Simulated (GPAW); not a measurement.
Crystal: SnO2 (Cassiterite).

```
CELL_PARAMETERS angstrom
4.73800 0.00000 0.00000
0.00000 4.73800 0.00000
0.00000 0.00000 3.18650
ATOMIC_POSITIONS crystal
Sn 0.50000 0.50000 0.50000
Sn 0.00000 0.00000 0.00000
O 0.80710 0.19290 0.50000
O 0.69290 0.69290 0.00000
O 0.19290 0.80710 0.50000
O 0.30710 0.30710 0.00000
```

- Program: GPAW 26.7.0
- Task: relaxation of cell and atoms
- Functional: RPBE
- Dispersion: D3
- Potentials or basis: the program's PAW data sets (release 1.2.1) made for this functional
- Cutoff: 800 eV
- Basis: pw
- k mesh: 4 × 4 × 5
- Occupations: fermi-dirac, width 0.05 eV
- Spin: no spin polarisation

At the start: pressure 10.0 GPa; volume 11.92 Å³/atom.

Question: Where does the relaxation end?

Answer: Over 11 steps the energy falls by 18.7 meV/atom and the volume is 12.50 Å³/atom (+4.9 %); space group P4_2/mnm (No. 136, to 0.05 Å).

The path:
```
step  energy change (eV)  largest force (eV/Å)  pressure (GPa)  volume (Å³)
   1              0.0000                0.3310           10.04        71.53
   2             -0.0279                0.1898            8.64        71.92
   3             -0.0926                0.2600            2.82        73.77
   4             -0.1007                0.2587            1.51        74.28
   5             -0.1098                0.1408           -0.07        74.98
   6             -0.1117                0.0401           -0.22        75.10
   7             -0.1119                0.0030           -0.04        75.05
   8             -0.1119                0.0093            0.03        75.02
   9             -0.1120                0.0176            0.17        74.98
  10             -0.1122                0.0190            0.24        74.97
  11             -0.1124                0.0125            0.18        75.02
```

Final structure:
```xyz
6
Lattice="4.8168 0.0000 0.0000 0.0000 4.8168 0.0000 0.0000 0.0000 3.2332" Properties=species:S:1:pos:R:3 pbc="T T T"
Sn    2.4084    2.4084    1.6166
Sn    0.0000    0.0000    0.0000
O     3.8833    0.9335    1.6166
O     3.3419    3.3419    0.0000
O     0.9335    3.8833    1.6166
O     1.4749    1.4749    0.0000
```

Caveat: the k mesh is coarse; the real-space grid changes only in steps as the cell moves.

Cost: the RPBE+D3 cell relaxation behind this (6 atoms in its input) took 6.4 min of wall time on one thread of Arm Neoverse V2. The host was shared with other jobs, which can slow a run.
